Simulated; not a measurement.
The cell below derives from a database structure.

Input and command of a plane-wave DFT calculation:

```yaml
crystal:
  lattice:
    - [3.1385371426, 0.0, 0.0]
    - [-1.5692685713, 2.7180528962, 0.0]
    - [0.0, 0.0, 19.1099265274]
  atoms:
    - { symbol: Al, position: [0.0, 0.0, 0.75] }
    - { symbol: Al, position: [0.0, 0.0, 0.25] }
    - { symbol: Nb, position: [0.6666666667, 0.3333333333, 0.368139803] }
    - { symbol: Nb, position: [0.3333333333, 0.6666666667, 0.868139803] }
    - { symbol: Nb, position: [0.3333333333, 0.6666666667, 0.631860197] }
    - { symbol: Nb, position: [0.6666666667, 0.3333333333, 0.131860197] }
    - { symbol: Nb, position: [0.0, 0.0, 0.5] }
    - { symbol: Nb, position: [0.0, 0.0, 0.0] }
    - { symbol: C, position: [0.3333333333, 0.6666666667, 0.4304746392] }
    - { symbol: C, position: [0.6666666667, 0.3333333333, 0.9304746392] }
    - { symbol: C, position: [0.3333333333, 0.6666666667, 0.0695253608] }
    - { symbol: C, position: [0.6666666667, 0.3333333333, 0.5695253608] }
basis:
  ecutwfc: 420
kpoints:
  mp_grid: { grid: [12, 12, 2] }
hamiltonian:
  xc: pbe
scf:
  occupations: { method: gaussian, width: 0.1 }
output:
  forces: true
  stress: true
  eigenvalues: true
relax:
  adjacent_minimum: "off"
  f_tol: 0.01
  max_steps: 80
  cell: { stress_tol: 0.05 }
```

```bash
dft run input.yaml --threads 1 --pin off --max-ram 2560MiB --backend cpu --events-out ev --progress --plain --runs-dir out
```

Processor: Intel(R) Xeon(R) Processor @ 2.70GHz, 1 thread, on a host shared with other jobs.

Estimate time, memory and problem size.

About 3.6 min, peak memory 0.64 GiB. It solves 62 bands at 38 k points (after reduction by symmetry) with about 3161 plane waves (on the last cell), in 44 SCF iterations over 6 ionic steps.
